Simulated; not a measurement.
## Two runs on LiBr

The cell is COD entry 1011363, as deposited and not checked against the literature; nothing was relaxed. It is an old determination, and later ones may differ.

First run: DFT, PBEsol, all-electron LAPW, scalar-relativistic.

Command: `dft run input.yaml --threads 1 --pin off --max-ram 2048MiB --backend cpu --events-out ev --progress --plain --runs-dir out` The run took 4 s on 1 thread of Arm Neoverse V1, with other jobs on the host, peak memory 0.22 GiB.

```yaml
crystal:
  lattice:
    - [0.0, 2.7445, 2.7445]
    - [2.7445, 0.0, 2.7445]
    - [2.7445, 2.7445, 0.0]
  atoms:
    - { symbol: Li, position: [0.0, 0.0, 0.0] }
    - { symbol: Br, position: [0.5, 0.5, 0.5] }
kpoints:
  mp_grid: { grid: [8, 8, 8] }
  band_path:
    path:
      - [0.0, 0.0, 0.0]
      - [0.5, 0.0, 0.5]
      - [0.625, 0.25, 0.625]
      - [0.375, 0.375, 0.75]
      - [0.0, 0.0, 0.0]
      - [0.5, 0.5, 0.5]
      - [0.5, 0.25, 0.75]
      - [0.5, 0.0, 0.5]
    npoints: 5
scf:
  occupations: { method: fermi_dirac, width: 0.03 }
hamiltonian:
  xc: pbesol
  pseudopotentials: { kind: all_electron, lapw: { basis_error: 0.001 } }
output:
  forces: true
  stress: true
  eigenvalues: true
```

Result: converged; pressure -1.14 GPa; gap on the k mesh 4.79 eV; 6 SCF iterations.

The input is then changed:

```diff
@@ -22,6 +22,7 @@
 scf:
   occupations: { method: fermi_dirac, width: 0.03 }
+  lower_state_search: standard
 hamiltonian:
-  xc: pbesol
+  xc: r2scan
   pseudopotentials: { kind: all_electron, lapw: { basis_error: 0.001 } }
 output:
@@ -29,3 +30,4 @@
   stress: true
   eigenvalues: true
+accuracy: low
```

(1) Predict the outcome of the changed run.

Answers

(1) It converged; pressure -0.15 GPa; gap on the k mesh 5.85 eV; 6 SCF iterations.
